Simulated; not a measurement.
# SnP: response to strain, part 2 of 2

SnP is deformed so: equal xx and yy strain of -1 %. What stress and forces result, by LAPW, PAW and all-electron datasets made for the crystal?

DFT PBEsol; a database cell (COD). «Crystal datasets» are all-electron PAW datasets made for this crystal. The steps go on from the part before.

## 5. Datasets made for this crystal

input.yaml reads:

```yaml
crystal:
  lattice:
    - [-1.896345, 1.896345, 2.9815]
    - [1.896345, -1.896345, 2.9815]
    - [1.896345, 1.896345, -2.9815]
  atoms:
    - { symbol: Sn, position: [0.0, 0.0, 0.0] }
    - { symbol: P, position: [0.428, 0.428, 0.0] }
kpoints:
  mp_grid: { grid: [13, 13, 13] }
scf:
  occupations: { method: fermi_dirac, width: 0.05 }
hamiltonian:
  xc: pbesol
  pseudopotentials: { kind: all_electron, datasets: crystal }
output:
  forces: true
  stress: true
  eigenvalues: true
  efg: { contact_densities: true }
```

Command:

```sh
> dft run input.yaml --threads 1 --pin off --max-ram 3072MiB --backend cpu --events-out ev --progress --plain --runs-dir out
```

What it wrote:

```text
hamiltonian.pseudopotentials.datasets: crystal makes datasets for this crystal and solves the spheres of its atoms anew in each pass: cutoff 260.0 eV, the density's 1040.0 eV; for an error of 0.50 meV an atom under PBE, 1.0 meV for the cell; an energy difference from a run of another recipe may be off by several times the error for the cell, under r2SCAN by more, where some 0.1 meV an atom stays at smaller errors; P in spheres of 1.175 Å, 5 of its electrons in bands; Sn in spheres of 1.376 Å, 14 of its electrons in bands
Sn: output.efg is read without spin–orbit coupling, which moves field gradients at and beside such atoms by some per cent and up to a factor of two; PAW files take it under magnetization.noncollinear and magnetization.spin_orbit
Engine: dft
Pseudopotentials: kind: all_electron
Pseudopotential: Sn, paw, valence charge 14, recommended cutoff 260 eV (normal), Koelling and Harmon's equation, gaussian nucleus
Pseudopotential: P, paw, valence charge 5, recommended cutoff 260 eV (normal), Koelling and Harmon's equation, gaussian nucleus
Functional definition: PBEsol
  exchange = pbesol_x
  correlation = pbesol_c
Crystal: 2 atoms, lattice volume = 42.887 Å³
Basis set: ecut = 260 eV, 411 PW (Γ), exchange–correlation on 48×48×48 points (8 copies of the dense FFT grid, shifted against one another)
Bands: 14, of which v1, the nominal top of the filled ones, is band 10 counted from 1 (9 counted from 0)
Symmetry: 8 space group operations
Space group: I4mm (ITA 107), of the structure as read, at distance tolerance 3.5e-5 Å
k-points: 196 of 2197 (time reversal used)
Non-local potential: Sn, projectors of the file, l = 0: 1, l = 1: 1, l = 2: 2
Non-local potential: P, projectors of the file, l = 0: 1, l = 1: 1
PAW form: soft (Blöchl's): semilocal exchange-correlation on the pseudo side does not see the compensation charge
PAW one-centre angular grid: Sn, 590 points (default); XC on its mesh's 1863 points in the sphere
PAW one-centre angular grid: P, 110 points (default); XC on its mesh's 1939 points in the sphere
Initial density: superposition of atomic densities (neutral atoms: chi_scale 0, normalization atom)
Initial wavefunctions: pseudopotential atomic-orbital guess
Functional: x = pbesol(κ = 0.804, μ = 0.12345679012345678), c = pbesol(β = 0.046)
iter 1 solved again at ethr=3.02e-3 eV; its pass at ethr=1.00e-1 eV (dr2=5.74e-1 eV) is discarded
SCF iter   1: F=—  HF=-177308.640782 eV  |F-HF|=—  |Δ(HF+E_count)|=         —  Δρ=2.96e-2  dr2=6.02e-1  ethr=3.02e-3  ⟨swp⟩=3.3  Hψ=15292  notcnv=0
preconditioner: auto → Kerker (q_TF=auto, 2.382 Å⁻¹)  [metal: Δε(μ)=0.030 eV  Ē_g=18.009 eV  σ=0.050 eV  W_gap=0.15  n_scr=14 (ndim 8)  ℏωp=24.7 eV  f_vac=0.001  D(μ)=0.54/eV (n_scr^D=0)]
SCF iter   2: F=—  HF=-177308.534664 eV  |F-HF|=—  |Δ(HF+E_count)|=   1.06e-1  Δρ=1.76e-2  dr2=1.91e-1  ethr=3.02e-3  ⟨swp⟩=2.0  Hψ=5488  notcnv=0
iter 3 solved again at ethr=5.05e-5 eV; its pass at ethr=1.01e-3 eV (dr2=9.60e-3 eV) is discarded
SCF iter   3: F=—  HF=-177308.485300 eV  |F-HF|=—  |Δ(HF+E_count)|=   4.94e-2  Δρ=4.72e-3  dr2=9.71e-3  ethr=5.05e-5  ⟨swp⟩=2.0  Hψ=12046  notcnv=0
SCF iter   4: F=—  HF=-177308.482225 eV  |F-HF|=—  |Δ(HF+E_count)|=   3.08e-3  Δρ=8.27e-4  dr2=3.13e-4  ethr=5.05e-5  ⟨swp⟩=2.8  Hψ=5329  notcnv=0
SCF iter   5: F=—  HF=-177308.483011 eV  |F-HF|=—  |Δ(HF+E_count)|=   7.87e-4  Δρ=2.99e-4  dr2=4.75e-5  ethr=1.65e-6  ⟨swp⟩=2.8  Hψ=6410  notcnv=0
SCF iter   6: F=—  HF=-177308.483025 eV  |F-HF|=—  |Δ(HF+E_count)|=   1.31e-5  Δρ=1.00e-4  dr2=4.62e-6  ethr=2.50e-7  ⟨swp⟩=3.0  Hψ=5994  notcnv=0
SCF iter   7: F=—  HF=-177308.483028 eV  |F-HF|=—  |Δ(HF+E_count)|=   3.01e-6  Δρ=2.46e-5  dr2=3.80e-7  ethr=2.43e-8  ⟨swp⟩=3.0  Hψ=5255  notcnv=0
SCF iter   8: F=-177308.483028 eV  HF=-177308.483028 eV  |F-HF|=6.55e-9  |Δ(HF+E_count)|=   8.79e-9  Δρ=6.33e-6  dr2=2.70e-8  ethr=2.00e-9  ⟨swp⟩=2.9  Hψ=5032  notcnv=0
SCF 1 converged in 8 iterations: F = -177308.483028 eV  dr2 = 2.70e-8
  Residual-converged pass: ⟨swp⟩=3.2  Hψ=6415  notcnv=0  max |occ|·‖R‖ = 5.2e-6 eV (tolerance 5.3e-6 eV)  dr2=2.70e-8  dr2_onsite=1.20e-8  max |Δocc| = 1.9e-10
SCF converged after 8 iterations
Free energy (F): -177308.483028 eV
Harris-Foulkes:  -177308.483028 eV  (|F-HF|=6.55e-9)
Internal energy: -177308.479314 eV  (E = F + TS)
E sigma→0 (E₀):  -177308.481171 eV
Entropy (-TS):   -0.003714 eV (-1.857 meV/atom)
Past the cutoff: the bands carry plane waves up to 1.75 times it, of which those up to 1.5 times it add -0.000137 eV an atom, each by itself; the spheres take 0.000276 eV an atom off the energy for waves past 1.75 times it
By the cutoff:   a pressure is off by up to 0.006 GPa (1.2 times the spheres' own share and the shells' term, over an atom's volume, and 0.004 GPa: a bound that held against runs at twice the plane waves)
Past the cutoffs: a stress includes 0.0003 GPa for waves and charges beyond them, in addition to the slope of what the spheres take
In the spheres:  the bands' charges fall short by 9.3e-7 e at most (sound up to 1e-3)
Fermi energy:    12.584732 eV
--- Per-component energies (eV) ---
  The terms above E_closure are by the made datasets' own strengths, without shells solved beside the bands.
--- Forces (eV/Å), atoms counted from 1 ---
  atom   1  Sn    -0.00000000    -0.00000000    -0.32841681
  atom   2  P      0.00000000     0.00000000     0.32839570
  max |Σ_I F_I| component: 2.11e-5 eV/Å
--- Stress (GPa, compression-positive) ---
        1.191375       0.000000      -0.000000
        0.000000       1.191375      -0.000000
       -0.000000      -0.000000       2.547535
  P = ⅓ Tr σ = 1.6434 GPa (16.434 kbar)
--- PAW observables at the nuclei: V_zz in 10²¹ V/m², potentials from the cell's mean, atoms counted from 1 ---
  atom   1  Sn V_zz =    -4.188656   η = -0.0000   by run symmetry: allowed
            electrostatic potential = -8171.301448 V   contact ρ = 1234506.530888 e/Å³
  atom   2  P  V_zz =    -1.929347   η = 0.0000   by run symmetry: allowed
            electrostatic potential = -1496.231299 V   contact ρ = 15980.088765 e/Å³
--- Band table (eV; the first three rows and the last of 196) ---
  k-point 0: bands = ["-8.9509", "-8.9364", "-8.9261", "-8.9108", "-8.9108", "-0.8330", "10.8971", "11.0554", "11.0554", "11.4781", "16.5864", "17.2319"]
  k-point 1: bands = ["-8.9496", "-8.9324", "-8.9288", "-8.9121", "-8.9089", "-0.7215", "9.6055", "10.8357", "11.2762", "12.5377", "16.3930", "16.8409"]
  k-point 2: bands = ["-8.9481", "-8.9347", "-8.9216", "-8.9153", "-8.9038", "-0.3883", "8.4708", "10.3024", "10.7612", "13.9328", "15.6314", "16.1337"]
  k-point 195: bands = ["-8.9943", "-8.9477", "-8.9156", "-8.8738", "-8.8727", "1.7559", "5.2112", "8.3329", "9.3583", "10.1878", "15.4581", "20.1975"]
```

Wall time 13 s (1 thread of Intel Xeon 6975P-C (Granite Rapids), shared host); peak memory 0.67 GiB.

This run gives: pressure 1.64 GPa; no gap; largest force 0.328 eV/Å; Vzz Sn1 -4.19 (η = 0.00), P2 -1.93 (η = 0.00) (10²¹ V/m²).

## 6. Stress and forces compared

Stress (GPa, compression positive):

```
          method    xx    yy    zz    yz    xz    xy
            LAPW  1.19  1.19  2.55  0.00  0.00  0.00
             PAW  1.19  1.19  2.56  0.00  0.00  0.00
crystal datasets  1.19  1.19  2.55  0.00  0.00  0.00
```

Forces (eV/Å):

```
atom  LAPW x  LAPW y  LAPW z  PAW x  PAW y   PAW z  crystal datasets x  crystal datasets y  crystal datasets z
 Sn1   0.000   0.000  -0.328  0.000  0.000  -0.330               0.000               0.000              -0.328
  P2   0.000   0.000   0.328  0.000  0.000   0.330               0.000               0.000               0.328
```

```
          method  pressure (GPa)  largest force (eV/Å)  Vzz Sn1 (10²¹ V/m²)  Vzz P2 (10²¹ V/m²)  SCF cycles, all passes
            LAPW            1.65                 0.328                    –                   –                       9
             PAW            1.65                 0.330                -4.20               -1.94                       7
crystal datasets            1.64                 0.328                -4.19               -1.93                       8
```

## 7. Results

What follows sums up all 2 parts.

| quantity | value |
| --- | --- |
| pressure | LAPW 1.65, PAW 1.65, crystal datasets 1.64 GPa |
| largest shear or deviatoric stress (LAPW) | 0.90 GPa |

**Reading.** The largest part of the stress beyond the pressure is 0.90 GPa in size, in the zz component; the atoms are carried along and not relaxed. No run of the undeformed cell stands beside it, so the pressure holds what the given cell had before the change. Crystal datasets: stress within 0.01 GPa of LAPW, forces within 1 meV/Å.
